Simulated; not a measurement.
# SrTl (Pm-3m): reference runs

How does SrTl come out in PBE? The cell is run as given and disturbed.

All numbers are computed with an electronic-structure code; they aren't measurements. Logs are shortened: lines on timing, memory, paths and dates and some standing lists are left out, and cuts for length are marked.

## (1) Starting point

The structure is cubic, space group Pm-3m (No. 221). Conventional cell: a = 4.032 Å, b = 4.032 Å, c = 4.032 Å, α = 90.00°, β = 90.00°, γ = 90.00°. Tl (site symmetry m-3m) is surrounded by 8 Sr at 3.49 Å. Sr (site symmetry m-3m) has 8 Tl at 3.49 Å as nearest neighbours.

## (2) Single point, PBE

input.yaml reads:

```yaml
crystal:
  lattice:
    - [4.032, 0.0, 0.0]
    - [0.0, 4.032, 0.0]
    - [0.0, 0.0, 4.032]
  atoms:
    - { symbol: Tl, position: [0.5, 0.5, 0.5] }
    - { symbol: Sr, position: [0.0, 0.0, 0.0] }
kpoints:
  mp_grid: { grid: [7, 7, 7] }
scf:
  occupations: { method: fermi_dirac, width: 0.05 }
hamiltonian:
  xc: pbe
  pseudopotentials: { kind: all_electron, lapw: { basis_error: 0.001 } }
output:
  forces: true
  stress: true
  eigenvalues: true
  populations: true
```

Potentials or basis: all-electron LAPW, scalar-relativistic.

On the command line:

```bash
$ dft run input.yaml --threads 1 --pin off --max-ram 3072MiB --backend cpu --events-out ev --progress --plain --runs-dir out
```

Standard output:

```text
Warning: RAYON_NUM_THREADS=1 ignored (pool sized by the plan → 1); use --threads N
Tl: projections on atomic orbitals take those of the free atom 1s2 2s2 2p6 3s2 3p6 3d10 4s2 4p6 4d10 4f14 5s2 5p6 5d10 6s2 6p1, of charge +0.00 (hamiltonian.pseudopotentials.projection_atoms)
Sr: projections on atomic orbitals take those of the free atom 1s2 2s2 2p6 3s2 3p6 3d10 4s2 4p6 5s2, of charge +0.00 (hamiltonian.pseudopotentials.projection_atoms)
LAPW: plane waves up to 5.993 Å⁻¹, error target 1.0e-3 eV per atom; small_component_spin mean_spin; Sr in spheres of 1.647 Å, 26 of its electrons in bands, Dirac shells []; Tl in spheres of 1.844 Å, 35 of its electrons in bands, Dirac shells [] (how accurate: hamiltonian.pseudopotentials.lapw.basis_error, Limitations)
Engine: dft, aarch64-unknown-linux-gnu
Pseudopotentials: kind: all_electron
Pseudopotential: Tl, LAPW, valence charge 35, lapw/all_electron/scalar/gaussian/Tl, Koelling and Harmon's equation, gaussian nucleus
Pseudopotential: Sr, LAPW, valence charge 26, lapw/all_electron/scalar/gaussian/Sr, Koelling and Harmon's equation, gaussian nucleus
Functional definition: PBE
  parameter kappa = 0.804
  parameter beta = 0.06672455060314922
  exchange = pbe_x(kappa = kappa, mu = beta*pi^2/3)
  correlation = pbe_c(beta = beta)
Crystal: 2 atoms, lattice volume = 65.548 Å³
Basis set: ecut = 136.83145148145567 eV, 251 PW (Γ), exchange–correlation at level 2
Bands: 37, of which v1, the nominal top of the filled ones, is band 31 counted from 1 (30 counted from 0)
Symmetry: 48 space group operations
Space group: Pm-3m (ITA 221), of the structure as read, at distance tolerance 4.0e-5 Å
k-points: 20 of 343
Non-local potential: Tl, projectors of the file, none
Non-local potential: Sr, projectors of the file, none
Initial density: superposition of atomic densities (chi_scale 0.1, normalization cell, long waves kept (reshape's long-wave potential 0.00 eV rms))
Initial wavefunctions: plane waves of lowest kinetic energy (no species holds an atomic orbital)
Functional: x = pbe(κ = 0.804, μ = 0.2195149727645171), c = pbe(β = 0.06672455060314922)
iter 1 solved again at ethr=6.08e-5 eV; its pass at ethr=1.00e-1 eV (dr2=3.71e-2 eV) is discarded
SCF iter   1: F=—  HF=-637296.235011 eV  |F-HF|=—  |Δ(HF+E_count)|=         —  Δρ=5.72e-3  dr2=3.71e-2  ethr=6.08e-5  ⟨swp⟩=3.1  Hψ=4562  notcnv=0
preconditioner: auto → Kerker (q_TF=auto, 2.696 Å⁻¹)  [metal: Δε(μ)=0.093 eV  Ē_g=14.841 eV  σ=0.050 eV  W_gap=0.37  n_scr=18 (ndim 8)  ℏωp=21.0 eV  f_vac=0.000  D(μ)=1.54/eV (n_scr^D=6)]
SCF iter   2: F=—  HF=-637296.187917 eV  |F-HF|=—  |Δ(HF+E_count)|=   4.71e-2  Δρ=5.53e-3  dr2=5.37e-2  ethr=6.08e-5  ⟨swp⟩=2.1  Hψ=2361  notcnv=0
SCF iter   3: F=—  HF=-637296.182602 eV  |F-HF|=—  |Δ(HF+E_count)|=   5.32e-3  Δρ=4.60e-3  dr2=3.85e-2  ethr=6.08e-5  ⟨swp⟩=2.0  Hψ=2245  notcnv=0
SCF iter   4: F=—  HF=-637296.183837 eV  |F-HF|=—  |Δ(HF+E_count)|=   1.23e-3  Δρ=2.36e-3  dr2=1.22e-2  ethr=6.08e-5  ⟨swp⟩=2.0  Hψ=2035  notcnv=0
SCF iter   5: F=—  HF=-637296.181738 eV  |F-HF|=—  |Δ(HF+E_count)|=   2.10e-3  Δρ=8.83e-4  dr2=1.78e-3  ethr=2.01e-5  ⟨swp⟩=2.0  Hψ=2162  notcnv=0
iter 6 solved again at ethr=2.68e-7 eV; its pass at ethr=2.91e-6 eV (dr2=1.64e-4 eV) is discarded
SCF iter   6: F=—  HF=-637296.181320 eV  |F-HF|=—  |Δ(HF+E_count)|=   4.18e-4  Δρ=3.59e-4  dr2=1.64e-4  ethr=2.68e-7  ⟨swp⟩=2.0  Hψ=3764  notcnv=0
SCF iter   7: F=—  HF=-637296.181339 eV  |F-HF|=—  |Δ(HF+E_count)|=   1.87e-5  Δρ=2.05e-4  dr2=4.97e-5  ethr=2.68e-7  ⟨swp⟩=2.0  Hψ=2251  notcnv=0
SCF iter   8: F=—  HF=-637296.181336 eV  |F-HF|=—  |Δ(HF+E_count)|=   2.95e-6  Δρ=1.86e-5  dr2=2.39e-7  ethr=8.14e-8  ⟨swp⟩=2.9  Hψ=2276  notcnv=0
SCF iter   9: F=-637296.181334 eV  HF=-637296.181334 eV  |F-HF|=1.12e-7  |Δ(HF+E_count)|=   1.90e-6  Δρ=1.31e-5  dr2=6.01e-8  ethr=3.92e-10  ⟨swp⟩=3.0  Hψ=2286  notcnv=0
SCF 1 converged in 9 iterations: F = -637296.181334 eV  dr2 = 6.01e-8
SCF converged after 9 iterations
Free energy (F): -637296.181334 eV
Harris-Foulkes:  -637296.181334 eV  (|F-HF|=1.12e-7)
Internal energy: -637296.169236 eV  (E = F + TS)
E sigma→0 (E₀):  -637296.175285 eV
Entropy (-TS):   -0.012098 eV (-6.049 meV/atom)
Fermi energy:    12.030914 eV
--- Per-component energies (eV) ---
  E_band       = -4527.276612
  E_kinetic    = 721631.984351
  E_xc         = -13221.047052
  E_electrostatic = -1345707.106536  (all electrons and nuclei)
  E_smearing   = -0.012098  (= −TS)
  E_closure    = 0.000000  (closes the sum)
  E_atoms      = -637291.492387  (free atoms, spherical and without spin; not in F)
  Σ components = -637296.181334   (vs F -637296.181334, Δ=0.00e0)
  Basis errors (estimates in eV, not in F): energy 2.7e-4 per atom: plane waves 2.4e-4 (1.3e-4 summed), levels above the bands 3.0e-47, relativity 5.1e-8, radial functions 2.8e-5, core shells 6.3e-8; eigenvalues (radial functions only) 4.7e-6; not estimated: angular momenta, meshes, grids; target (lapw.basis_error) 1.0e-3; muffin-tin radii Sr 1.647 Å, Tl 1.844 Å
--- Forces (eV/Å), atoms counted from 1 ---
  atom   1  Tl     0.00000000     0.00000000     0.00000000
  atom   2  Sr     0.00000000    -0.00000000     0.00000000
  max |Σ_I F_I| component: 4.77e-31 eV/Å
--- Stress (GPa, compression-positive) ---
        1.468648       0.000000       0.000000
        0.000000       1.468648       0.000000
        0.000000       0.000000       1.468648
  P = ⅓ Tr σ = 1.4686 GPa (14.686 kbar)
--- Band table (eV; the first three rows and the last of 20) ---
  k-point 0: bands = ["-238.6963", "-238.6963", "-238.6963", "-114.5728", "-110.6402", "-110.6402", "-110.6382", "-110.6382", "-110.6382", "-97.8993", "-97.8963", "-97.8963", "-97.8963", "-97.8939", "-97.8939", "-97.8939", "-59.7884", "-59.7884", "-59.7884", "-23.7032", "-5.6603", "-5.6603", "-5.6603", "0.6121", "0.6121", "0.7311", "0.7311", "0.7311", "4.2076", "13.3367", "13.3367", "14.9726", "14.9726", "14.9726", "16.5436", "17.1781", "17.1781"]
  k-point 1: bands = ["-238.6963", "-238.6963", "-238.6963", "-114.5728", "-110.6402", "-110.6402", "-110.6382", "-110.6382", "-110.6382", "-97.8993", "-97.8963", "-97.8963", "-97.8963", "-97.8939", "-97.8939", "-97.8939", "-59.7884", "-59.7883", "-59.7883", "-23.7011", "-5.7047", "-5.6578", "-5.6578", "0.6153", "0.6420", "0.7267", "0.7267", "0.7327", "4.4111", "12.4654", "13.3982", "14.6406", "14.6406", "14.7418", "17.1763", "17.6330", "17.6330"]
  k-point 2: bands = ["-238.6963", "-238.6963", "-238.6963", "-114.5728", "-110.6402", "-110.6402", "-110.6382", "-110.6382", "-110.6382", "-97.8993", "-97.8963", "-97.8963", "-97.8963", "-97.8939", "-97.8939", "-97.8939", "-59.7885", "-59.7883", "-59.7883", "-23.6963", "-5.8024", "-5.6521", "-5.6521", "0.6225", "0.7088", "0.7171", "0.7171", "0.7364", "4.9644", "10.6824", "13.5507", "14.1013", "14.1013", "15.6677", "17.1723", "18.6453", "18.6453"]
  k-point 19: bands = ["-238.6963", "-238.6963", "-238.6963", "-114.5727", "-110.6402", "-110.6402", "-110.6382", "-110.6382", "-110.6382", "-97.8993", "-97.8963", "-97.8963", "-97.8963", "-97.8939", "-97.8939", "-97.8939", "-59.7886", "-59.7886", "-59.7886", "-23.6724", "-5.8169", "-5.8169", "-5.8163", "0.6654", "0.6764", "0.6764", "0.8506", "0.8506", "7.1143", "10.7834", "10.7834", "11.1626", "15.8121", "16.1111", "16.1111", "18.8382", "18.8382"]
--- Löwdin populations: 2 sites ---
  site symbol       q [e]
     0     Tl     82.4290
     1     Sr     36.3527
  spilling = 0.001834 (of n_electrons = 119.000000)
```

populations.tsv:

```text
# site	symbol	l	j	q
# orbitals = lowdin
# n_electrons = 119.000000
# spilling = 0.001834
# projection_atom_Tl: 1s2 2s2 2p6 3s2 3p6 3d10 4s2 4p6 4d10 4f14 5s2 5p6 5d10 6s2 6p1
# projection_atom_Sr: 1s2 2s2 2p6 3s2 3p6 3d10 4s2 4p6 5s2
0	Tl	0_1S	-	2.000000
0	Tl	0_2S	-	1.999996
0	Tl	0_3S	-	1.999953
0	Tl	0_4S	-	1.999552
0	Tl	0_5S	-	1.994623
0	Tl	0_6S	-	1.737881
0	Tl	1_2P	-	6.000000
0	Tl	1_3P	-	5.999999
0	Tl	1_4P	-	5.999963
0	Tl	1_5P	-	5.996737
0	Tl	1_6P	-	2.715724
0	Tl	2_3D	-	10.000000
0	Tl	2_4D	-	9.999999
0	Tl	2_5D	-	9.984580
0	Tl	3_4F	-	14.000000
1	Sr	0_1S	-	1.999997
1	Sr	0_2S	-	1.999875
1	Sr	0_3S	-	1.997633
1	Sr	0_4S	-	1.950259
1	Sr	0_5S	-	0.432035
1	Sr	1_2P	-	6.000000
1	Sr	1_3P	-	5.999914
1	Sr	1_4P	-	5.973009
1	Sr	2_3D	-	9.999989
```

Wall time 8.2 s (1 thread of Arm Neoverse V1, shared host); peak memory 0.28 GiB.

What came out:

```yaml
Free_energy: -637296.1813 eV
Pressure: 1.5 GPa
Band_gap_on_the_k_mesh: none (metal or under the smearing width)
Loewdin_charges: Tl -1.43; Sr +1.65 e
```

Caveat: the atomic charges don't sum to the cell's charge. Spin-orbit coupling is left out, which matters for the levels of Tl.

## (3) Single point, PBE (atoms moved at random, drawn with an rms of 0.05 Å)

input.yaml, as its differences from that of step 2:

```diff
@@ -6,4 +6,4 @@
   atoms:
-    - { symbol: Tl, position: [0.5, 0.5, 0.5] }
-    - { symbol: Sr, position: [0.0, 0.0, 0.0] }
+    - { symbol: Tl, position: [0.5105, 0.499805, 0.505295] }
+    - { symbol: Sr, position: [0.00426, -0.004067, -0.011656] }
 kpoints:
```

Potentials or basis: all-electron LAPW, scalar-relativistic.

On the command line:

```bash
$ dft run input.yaml --threads 1 --pin off --max-ram 3072MiB --backend cpu --events-out ev --progress --plain --runs-dir out
```

Run time: 100 s. Hardware: 1 thread of Arm Neoverse V1, shared host; peak memory 0.57 GiB.

It converged, with:

```yaml
Free_energy: -637296.1758 eV
Pressure: 1.5 GPa
Largest_force: 0.149 eV/Å
Band_gap_on_the_k_mesh: none (metal or under the smearing width)
Loewdin_charges: Tl -1.43; Sr +1.65 e
```

Forces in eV/Å, atoms in the order of the input:
```
Tl  -0.051 -0.032 -0.137
Sr   0.051  0.032  0.137
```

Levels at points of the mesh, in eV from the Fermi level:
```csv
k point,band 29,band 30,band 31,band 32,band 33,band 34
"(0.00, 0.00, 0.00)",-7.82,1.28,1.30,2.94,2.94,2.97
```

Caveat: the atomic charges don't sum to the cell's charge. The run has no spin-orbit coupling, so splittings on Tl are missing.
